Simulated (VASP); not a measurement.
Runs of VASP 6.6.1 on TePtSe. The structure is trigonal, space group P3m1 (No. 156). Conventional cell: a = 3.908 Å, b = 3.908 Å, c = 5.342 Å, α = 90.00°, β = 90.00°, γ = 120.00°. Around Pt (site symmetry 3m) lie 3 Se at 2.59 Å and 3 Te at 2.65 Å. Se (site symmetry 3m) is surrounded by 3 Pt at 2.59 Å. Te (site symmetry 3m) has 3 Pt at 2.65 Å as nearest neighbours. The cell comes from a database or a generator and needn't be the stable form of this composition.

| spin | U | fixed moment (μB) | further INCAR settings | gap on the mesh (eV) | pressure (GPa) | moment (μB) | largest force (eV/Å) |
| --- | --- | --- | --- | --- | --- | --- | --- |
| collinear, zero start | Pt d U = 8 eV | - | ALGO = Normal; EDIFF = 1e-06 | none | -9.1 | 0.00 | 0.60 |
| collinear, ferromagnetic start | Pt d U = 5 eV | 4 | ALGO = Normal; EDIFF = 1e-07 | - | (a) | 4.00 | 1.08 |
| collinear, ferromagnetic start | Pt d U = 8 eV | - | ALGO = Fast; EDIFF = 1e-06 | none | -9.1 | 0.00 | 0.60 |
| collinear, ferromagnetic start | Pt d U = 5 eV | - | ALGO = Normal; EDIFF = 1e-06 | none | -6.9 | 0.00 | 0.34 |
| collinear, zero start | Pt d U = 5 eV | - | ALGO = Fast; EDIFF = 1e-06 | none | -6.9 | 0.00 | 0.34 |
| collinear, random start | Pt d U = 8 eV | - | ALGO = Fast; EDIFF = 1e-07; NBANDS = 22 | none | -9.1 | 0.00 | 0.60 |
| collinear, random start | Pt d U = 5 eV | - | ALGO = Fast; EDIFF = 1e-07 | none | -6.9 | 0.00 | 0.34 |
| collinear, ferromagnetic start | Pt d U = 8 eV | - | ALGO = Normal; EDIFF = 1e-06 | none | -9.1 | 0.00 | 0.60 |

Alike in all rows: task single point; level LDA+U; potentials or basis VASP PAW LDA potentials, release 64 (Pt, Se, Te); cell as given; k mesh 6 × 6 × 4; cutoff (eV) 520; smearing gaussian 0.05 eV.

Q: Estimate the missing entries.

A: (a) 6.9.

Caveats: the moment is held away from its start (some runs); the total moment is fixed, so each spin has its own Fermi level (some runs); forces of over 1 eV/Å show positions far from the minimum, so gaps and moduli don't describe the material at rest (some runs).

A k mesh can miss the band edges, and the runs leave out spin-orbit coupling on Pt, Se, Te.

A gap of «none» marks a metal or a gap under the smearing width.

Timing: 8 timed runs behind this (LDA+U single point; inputs of 3 atoms) took 22 to 37 s of wall time each (median 26 s), on one MPI rank of Intel Xeon 6975P-C (Granite Rapids). Launch command: `mpirun -np 1 vasp_std > vasp.out`. The hosts were shared with other jobs, which can slow a run.
